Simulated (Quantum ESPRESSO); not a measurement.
# TiAs (P6_3/mmc) in Quantum ESPRESSO: convergence with wavefunction cutoff

Aim: find how far wavefunction cutoff must go before the results for TiAs settle, at PBE. This setting moves, with any that are tied to it; all else stays.

All numbers are computed with Quantum ESPRESSO 7.5; they aren't measurements. Logs are shortened: lines on timing, memory, paths and dates and some standing lists are left out, and cuts for length are marked.

## (1) The structure

It takes space group P6_3/mmc (No. 194, hexagonal). The conventional cell has a = 3.680 Å, b = 3.680 Å, c = 6.024 Å, α = 90.00°, β = 90.00°, γ = 120.00°. Around As (site symmetry -6m2) lie 6 Ti at 2.60 Å. Ti (site symmetry -3m) is surrounded by 6 As at 2.60 Å.

The cell is a database's computed one.

## (2) With wavefunction cutoff 34 Ry

pw.in reads:

```
&CONTROL
  calculation = 'scf'
  prefix = 'pwscf'
  outdir = './tmp'
  pseudo_dir = './pseudo'
  tprnfor = .true.
  tstress = .true.
  disk_io = 'nowf'
/
&SYSTEM
  ibrav = 0
  nat = 4
  ntyp = 2
  ecutwfc = 34
  nbnd = 37
  occupations = 'smearing'
  smearing = 'fd'
  degauss = 0.00999582
/
&ELECTRONS
  conv_thr = 8d-10
  electron_maxstep = 120
  mixing_beta = 0.5
/
ATOMIC_SPECIES
As    74.9216 As.upf
Ti    47.8670 Ti.upf
CELL_PARAMETERS angstrom
   3.6801875022    0.0000000000    0.0000000000
  -1.8400937511    3.1871358676    0.0000000000
   0.0000000000    0.0000000000    6.0236670400
ATOMIC_POSITIONS crystal
As     0.3333333333    0.6666666667    0.2500000000
As     0.6666666667    0.3333333333    0.7500000000
Ti     0.0000000000    0.0000000000    0.0000000000
Ti     0.0000000000    0.0000000000    0.5000000000
K_POINTS automatic
8 8 5 0 0 0
```

Potentials or basis: PseudoDojo 0.5 SR PBE standard.

On the command line:

```bash
> OMP_NUM_THREADS=1 pw.x -in pw.in > pw.out
```

pw.out:

```text
This program is part of the open-source Quantum ESPRESSO suite
     for quantum simulation of materials; please cite
         "P. Giannozzi et al., J. Phys.:Condens. Matter 21 395502 (2009);
         "P. Giannozzi et al., J. Phys.:Condens. Matter 29 465901 (2017);
         "P. Giannozzi et al., J. Chem. Phys. 152 154105 (2020);
     in publications or presentations arising from this work. More details at

     Message from routine setup:
     using ibrav=0 with symmetry is DISCOURAGED, use correct ibrav instead

     G-vector sticks info
     --------------------
     sticks:   dense  smooth     PW     G-vecs:    dense   smooth      PW
     Sum         451     451    139                12745    12745    2153

     Using Slab Decomposition

     bravais-lattice index     =            0
     lattice parameter (alat)  =       6.9545  a.u.
     unit-cell volume          =     476.7910 (a.u.)^3
     number of atoms/cell      =            4
     number of atomic types    =            2
     number of electrons       =        54.00
     number of Kohn-Sham states=           37
     kinetic-energy cutoff     =      34.0000  Ry
     charge density cutoff     =     136.0000  Ry
     scf convergence threshold =      8.0E-10
     mixing beta               =       0.5000
     number of iterations used =            8  plain     mixing
     Exchange-correlation= PBE
                           (   1   4   3   4   0   0   0)

     celldm(1)=   6.954546  celldm(2)=   0.000000  celldm(3)=   0.000000
     celldm(4)=   0.000000  celldm(5)=   0.000000  celldm(6)=   0.000000

     crystal axes: (cart. coord. in units of alat)
               a(1) = (   1.000000   0.000000   0.000000 )
               a(2) = (  -0.500000   0.866025   0.000000 )
               a(3) = (   0.000000   0.000000   1.636783 )

     reciprocal axes: (cart. coord. in units 2 pi/alat)
               b(1) = (  1.000000  0.577350 -0.000000 )
               b(2) = (  0.000000  1.154701  0.000000 )
               b(3) = (  0.000000 -0.000000  0.610955 )

     PseudoPot. # 1 for As read from file:
     As.upf
     Pseudo is Norm-conserving + core correction, Zval = 15.0
     Generated using ONCVPSP code by D. R. Hamann
     Using radial grid of 1358 points,  6 beta functions with:
                l(1) =   0
                l(2) =   0
                l(3) =   1
                l(4) =   1
                l(5) =   2
                l(6) =   2

     PseudoPot. # 2 for Ti read from file:
     Ti.upf
     Pseudo is Norm-conserving + core correction, Zval = 12.0
     Generated using ONCVPSP code by D. R. Hamann
     Using radial grid of 1586 points,  6 beta functions with:
                l(1) =   0
                l(2) =   0
                l(3) =   1
                l(4) =   1
                l(5) =   2
                l(6) =   2

     atomic species   valence    mass     pseudopotential
     As               15.00    74.92160     As( 1.00)
     Ti               12.00    47.86700     Ti( 1.00)

     24 Sym. Ops., with inversion, found (12 have fractional translation)

   Cartesian axes

     site n.     atom                  positions (alat units)
         1        As     tau(   1) = (  -0.0000000   0.5773503   0.4091957  )
         2        As     tau(   2) = (   0.5000000   0.2886751   1.2275870  )
         3        Ti     tau(   3) = (   0.0000000   0.0000000   0.0000000  )
         4        Ti     tau(   4) = (   0.0000000   0.0000000   0.8183913  )

     number of k points=    30  Fermi-Dirac smearing, width (Ry)=  0.0100
                       cart. coord. in units 2pi/alat
        k(    1) = (   0.0000000   0.0000000   0.0000000), wk =   0.0062500
        k(    2) = (   0.0000000   0.0000000   0.1221909), wk =   0.0125000
        k(    3) = (   0.0000000   0.0000000   0.2443819), wk =   0.0125000
        k(    4) = (   0.0000000   0.1443376   0.0000000), wk =   0.0375000
        k(    5) = (   0.0000000   0.1443376   0.1221909), wk =   0.0750000
        k(    6) = (   0.0000000   0.1443376   0.2443819), wk =   0.0750000
[... 22 lines left out ...]
        k(   29) = (   0.2500000   0.5773503   0.1221909), wk =   0.0750000
        k(   30) = (   0.2500000   0.5773503   0.2443819), wk =   0.0750000

     Dense  grid:    12745 G-vectors     FFT dimensions: (  25,  25,  48)

     Check: negative core charge=   -0.000053

     Initial potential from superposition of free atoms

     starting charge      53.9963, renormalised to      54.0000

     negative rho (up, down):  5.332E-03 0.000E+00
     Starting wfcs are   38 randomized atomic wfcs

     Self-consistent Calculation

     iteration #  1     ecut=    34.00 Ry     beta= 0.50
     Davidson diagonalization with overlap
     ethr =  1.00E-02,  avg # of iterations =  4.1

     negative rho (up, down):  1.882E-03 0.000E+00

     total energy              =    -642.07409643 Ry
     estimated scf accuracy    <       5.40962419 Ry

     iteration #  2     ecut=    34.00 Ry     beta= 0.50
     Davidson diagonalization with overlap
     ethr =  1.00E-02,  avg # of iterations =  2.0
[... 53 lines left out ...]
     iteration # 10     ecut=    34.00 Ry     beta= 0.50
     Davidson diagonalization with overlap
     ethr =  2.32E-11,  avg # of iterations =  2.1

     End of self-consistent calculation

          k = 0.0000 0.0000 0.0000 (  1617 PWs)   bands (ev):

   -45.4051 -45.2851 -22.2521 -22.2521 -22.1776 -22.1776 -22.1085 -22.0267
   -22.0044 -22.0044 -21.8916 -21.0315 -21.0315 -20.7667 -20.7667 -20.6093
   -20.6093 -20.5052   0.4269   2.2237   7.8093  10.9127  10.9127  12.7618
    14.2140  14.2194  14.2194  14.2569  14.2569  14.4408  14.4408  15.7645
    15.7645  17.7422  18.1964  18.4752  19.6137
[... 83 lines left out ...]
   -45.3423 -45.3162 -22.2239 -22.2145 -22.2142 -22.2032 -22.0830 -22.0436
   -21.6848 -21.6669 -21.2979 -21.2070 -20.8497 -20.8158 -20.6176 -20.4666
   -20.3915 -20.3301   1.9052   2.0955   8.6352   8.8583  11.0213  11.3108
    11.3250  11.6756  13.4977  14.1648  15.3754  15.5375  15.8387  16.1957
    17.0052  17.3453  17.9693  17.9761  19.0361

          k = 0.0000-0.5774 0.0000 (  1578 PWs)   bands (ev):

   -45.2942 -45.2940 -22.2278 -22.2219 -22.1960 -22.1947 -22.1154 -21.8703
   -21.7624 -21.0558 -20.8642 -20.7609 -20.6298 -20.2172 -20.1642 -20.0631
   -19.9968 -19.5427   2.1207   2.1941   8.0930   9.9378  10.2825  10.6249
    10.9248  12.1309  12.5964  14.8950  15.6316  15.7286  15.8134  16.1525
    16.5468  17.1239  18.7669  18.9335  19.8104

          k = 0.0000-0.5774 0.1222 (  1586 PWs)   bands (ev):

   -45.3080 -45.3031 -22.2476 -22.2221 -22.2074 -22.1953 -22.1013 -21.9175
   -21.6527 -21.2797 -21.0776 -20.8508 -20.6921 -20.4000 -20.3683 -20.1896
   -19.9156 -19.8515   2.1333   2.1932   8.1170   9.2778  10.7496  10.8685
    10.9984  11.9810  12.8442  14.7375  15.6705  15.7056  15.7923  16.2419
    16.4528  17.2502  18.2247  18.9295  19.0611

          k = 0.0000-0.5774 0.2444 (  1594 PWs)   bands (ev):

   -45.3277 -45.3100 -22.2204 -22.2201 -22.2119 -22.2109 -22.0864 -22.0583
   -21.7707 -21.7378 -21.2857 -20.8270 -20.8197 -20.7538 -20.2894 -20.0660
   -20.0648 -19.9677   2.1615   2.1860   8.2681   8.6440  11.0261  11.1706
    11.2468  11.6212  13.4274  14.2213  15.7484  15.7648  15.8422  16.1945
    16.7868  17.6149  17.7483  18.0979  18.7147
[... 115 lines left out ...]
   -45.3050 -45.3048 -22.2204 -22.2105 -22.2020 -22.1988 -22.0438 -21.9905
   -21.3655 -21.2177 -21.0465 -20.7815 -20.6464 -20.4927 -20.2083 -20.1603
   -20.0783 -19.9612   2.2776   2.2834   8.8352   9.0245   9.8908  10.3941
    11.0811  11.1029  14.4350  14.6289  15.2268  15.6454  15.9102  16.1116
    16.3559  16.7133  18.8066  19.0811  20.2972

     the Fermi energy is    14.2615 ev

!    total energy              =    -642.03720575 Ry
     estimated scf accuracy    <          6.3E-10 Ry
     smearing contrib. (-TS)   =      -0.01133674 Ry
     internal energy E=F+TS    =    -642.02586901 Ry

     The total energy is F=E-TS. E is the sum of the following terms:
     one-electron contribution =    -238.61045183 Ry
     hartree contribution      =     142.48432808 Ry
     xc contribution           =    -124.14962375 Ry
     ewald contribution        =    -421.75012151 Ry

     convergence has been achieved in  10 iterations

     Forces acting on atoms (cartesian axes, Ry/au):

     atom    1 type  1   force =    -0.00000000   -0.00000000   -0.00000000
     atom    2 type  1   force =     0.00000000    0.00000000   -0.00000000
     atom    3 type  2   force =     0.00000000    0.00000000   -0.00000000
     atom    4 type  2   force =     0.00000000   -0.00000000    0.00000000

     Total force =     0.000000     Total SCF correction =     0.000000

     Computing stress (Cartesian axis) and pressure

          total   stress  (Ry/bohr**3)                   (kbar)     P=   -15587.93
  -0.10589621  -0.00000000   0.00000000       -15577.87       -0.00        0.00
  -0.00000000  -0.10589621   0.00000000           -0.00   -15577.87        0.00
   0.00000000   0.00000000  -0.10610134            0.00        0.00   -15608.05

=------------------------------------------------------------------------------=
   JOB DONE.
=------------------------------------------------------------------------------=
```

It took 24 s on 1 thread of Arm Neoverse V1, shared host; peak memory 0.06 GiB.

What came out:

- Free energy: -8735.3612 eV
- Pressure: -1558.8 GPa
- Band gap on the k mesh: none (metal or under the smearing width)

## (3) With wavefunction cutoff 42 Ry

pw.in, as its differences from that of step 2:

```diff
@@ -13,3 +13,3 @@
   ntyp = 2
-  ecutwfc = 34
+  ecutwfc = 42
   nbnd = 37
```

Potentials or basis: PseudoDojo 0.5 SR PBE standard.

On the command line:

```bash
> OMP_NUM_THREADS=1 pw.x -in pw.in > pw.out
```

Run time: 36 s. Hardware: 1 thread of Arm Neoverse V1, shared host; peak memory 0.08 GiB.

What came out:

```yaml
Free_energy: -8905.7242 eV
Pressure: -885.2 GPa
Band_gap_on_the_k_mesh: none (metal or under the smearing width)
```

## (4) With wavefunction cutoff 50 Ry

pw.in, as its differences from that of step 3:

```diff
@@ -13,3 +13,3 @@
   ntyp = 2
-  ecutwfc = 42
+  ecutwfc = 50
   nbnd = 37
```

On the command line:

```bash
> OMP_NUM_THREADS=1 pw.x -in pw.in > pw.out
```

Run time: 47 s. Hardware: 1 thread of Arm Neoverse V1, shared host; peak memory 0.1 GiB.

Results:

* Free energy: -8977.5189 eV
* Pressure: -381.5 GPa
* Band gap on the k mesh: none (metal or under the smearing width)

## (5) With wavefunction cutoff 59 Ry

pw.in, as its differences from that of step 4:

```diff
@@ -13,3 +13,3 @@
   ntyp = 2
-  ecutwfc = 50
+  ecutwfc = 59
   nbnd = 37
```

On the command line:

```bash
> OMP_NUM_THREADS=1 pw.x -in pw.in > pw.out
```

It took 67 s on 1 thread of Arm Neoverse V1, shared host; peak memory 0.12 GiB.

What came out:

| Item | Value |
| --- | --- |
| Free energy | -9001.7002 eV |
| Pressure | -96.2 GPa |
| Band gap on the k mesh | none (metal or under the smearing width) |

## (6) With wavefunction cutoff 67 Ry

pw.in, as its differences from that of step 5:

```diff
@@ -13,3 +13,3 @@
   ntyp = 2
-  ecutwfc = 59
+  ecutwfc = 67
   nbnd = 37
```

Potentials or basis: PseudoDojo 0.5 SR PBE standard.

On the command line:

```bash
> OMP_NUM_THREADS=1 pw.x -in pw.in > pw.out
```

Wall time 78 s (1 thread of Arm Neoverse V1, shared host); peak memory 0.14 GiB.

It converged, with:

```yaml
Free_energy: -9005.8851 eV
Pressure: -16.7 GPa
Band_gap_on_the_k_mesh: none (metal or under the smearing width)
```

## (7) With wavefunction cutoff 76 Ry

pw.in, as its differences from that of step 6:

```diff
@@ -13,3 +13,3 @@
   ntyp = 2
-  ecutwfc = 67
+  ecutwfc = 76
   nbnd = 37
```

On the command line:

```bash
> OMP_NUM_THREADS=1 pw.x -in pw.in > pw.out
```

It took 86 s on 1 thread of Arm Neoverse V1, shared host; peak memory 0.16 GiB.

It converged, with:

| Property | Result |
| --- | --- |
| Free energy | -9006.4603 eV |
| Pressure | 0.2 GPa |
| Band gap on the k mesh | none (metal or under the smearing width) |

## (8) With wavefunction cutoff 84 Ry

pw.in, as its differences from that of step 7:

```diff
@@ -13,3 +13,3 @@
   ntyp = 2
-  ecutwfc = 76
+  ecutwfc = 84
   nbnd = 37
```

On the command line:

```bash
> OMP_NUM_THREADS=1 pw.x -in pw.in > pw.out
```

It took 2.1 min on 1 thread of Arm Neoverse V1, shared host; peak memory 0.19 GiB.

It converged, with:

- Free energy: -9006.4819 eV
- Pressure: 1.4 GPa
- Band gap on the k mesh: none (metal or under the smearing width)

## (9) With wavefunction cutoff 101 Ry

pw.in, as its differences from that of step 8:

```diff
@@ -13,3 +13,3 @@
   ntyp = 2
-  ecutwfc = 84
+  ecutwfc = 101
   nbnd = 37
```

Potentials or basis: PseudoDojo 0.5 SR PBE standard.

On the command line:

```bash
> OMP_NUM_THREADS=1 pw.x -in pw.in > pw.out
```

Run time: 2.5 min. Hardware: 1 thread of Arm Neoverse V1, shared host; peak memory 0.24 GiB.

The run converged. Its results:

* Free energy: -9006.4833 eV
* Pressure: 1.4 GPa
* Band gap on the k mesh: none (metal or under the smearing width)

## (10) With wavefunction cutoff 126 Ry

pw.in, as its differences from that of step 9:

```diff
@@ -13,3 +13,3 @@
   ntyp = 2
-  ecutwfc = 101
+  ecutwfc = 126
   nbnd = 37
```

On the command line:

```bash
> OMP_NUM_THREADS=1 pw.x -in pw.in > pw.out
```

It took 3.7 min on 1 thread of Arm Neoverse V1, shared host; peak memory 0.33 GiB.

The run converged. Its results:

- Free energy: -9006.4847 eV
- Pressure: 1.4 GPa
- Band gap on the k mesh: none (metal or under the smearing width)

## (11) The series at a glance

```
wavefunction cutoff  energy less the tightest run, at zero smearing (meV/atom)  pressure (GPa)  SCF cycles  CPU time (s)  peak memory (GiB)
              34 Ry                                                   67777.38        -1558.79          10            24               0.06
              42 Ry                                                   25189.67         -885.17          10            36               0.08
              50 Ry                                                    7241.01         -381.46          10            47                0.1
              59 Ry                                                    1196.06          -96.24           9            67               0.12
              67 Ry                                                     149.90          -16.68           9            78               0.14
              76 Ry                                                       6.11            0.20           9            86               0.16
              84 Ry                                                       0.71            1.35           9           130               0.19
             101 Ry                                                       0.35            1.36           9           150               0.24
             126 Ry                                                       0.00            1.36           9           220               0.33
```

Against the tightest run, the energy stays within 1 meV/atom from 84 Ry on; the pressure stays within 0.1 GPa from 84 Ry on. The tightest run that finished is the yardstick and may itself not be fully converged.
